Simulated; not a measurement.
# Calculated ²⁰⁹Bi NMR of the central transition for VBiO₄

Cell: an entry of the Crystallography Open Database (COD), its atoms then relaxed with PBE in this cell.

Space group I4_1/amd:1 (No. 141); a = 7.3030, c = 6.5840 Å.

| site | Wyckoff | site symmetry | x | y | z |
| --- | --- | --- | --- | --- | --- |
| V | 4b | -4m2 | 0.0000 | 0.0000 | 0.5000 |
| Bi | 4a | -4m2 | 0.0000 | 0.5000 | 0.2500 |
| O | 16h | .m. | 0.5000 | 0.3183 | 0.8325 |

One atom of each set is listed; the run and its k-mesh use a cell of 12 atoms with edges of 6.12, 6.12, 6.12 Å.

Computed with an electronic-structure code: DFT, PBE, plane waves and PAW, scalar-relativistic, 420 eV cutoff, Γ-centred 4×4×4 k-points, Fermi–Dirac smearing 0.02 eV.

²⁰⁹Bi has I = 9/2 and Q = -516.0 mb (Pyykkö 2018); at 23.5 T its Larmor frequency is ν₀ = 163.6 MHz (from the bare nuclear moment; shielding lowers the observed one by a per cent or two). Only the quadrupole interaction is simulated: positions count from each site's isotropic chemical shift, and shift anisotropy, dipolar and J coupling are left out.

Q: What does the ²⁰⁹Bi spectrum (static powder) show for each site?

A: 

```tsv
site	first shell	C_Q (MHz)	η	P_Q (MHz)	δ_QIS (ppm)	breadth (kHz)
Bi	8 O at 2.39–2.56 Å	-173	0.00	173	-1549	1320
```

δ_QIS = −(ν_Q²/30ν₀²)[I(I+1) − 3/4](1 + η²/3) × 10⁶ ppm with ν_Q = 3|C_Q|/[2I(2I−1)]; it falls as 1/B₀² in ppm, and the breadth as 1/B₀ in kHz.

An axis of threefold or higher order runs through Bi, so V_zz lies along it and η is zero.

Spin–orbit coupling is left out, which by the program's warning shifts gradients at and beside heavy atoms such as Bi by some per cent, and by up to a factor of two. Newer work puts Q(²⁰⁹Bi) near −420 mb, which would lower these couplings by about a fifth.

The relaxation (4 steps) took 25 s of wall time (25 s of CPU time) and 0.65 GiB at its peak, on 1 thread of Intel Xeon Platinum 8488C (Sapphire Rapids) (x86_64; 2 cores open to the job, memory cap 2.5 GiB, no GPU), a shared host with a load of 0.5 a core.
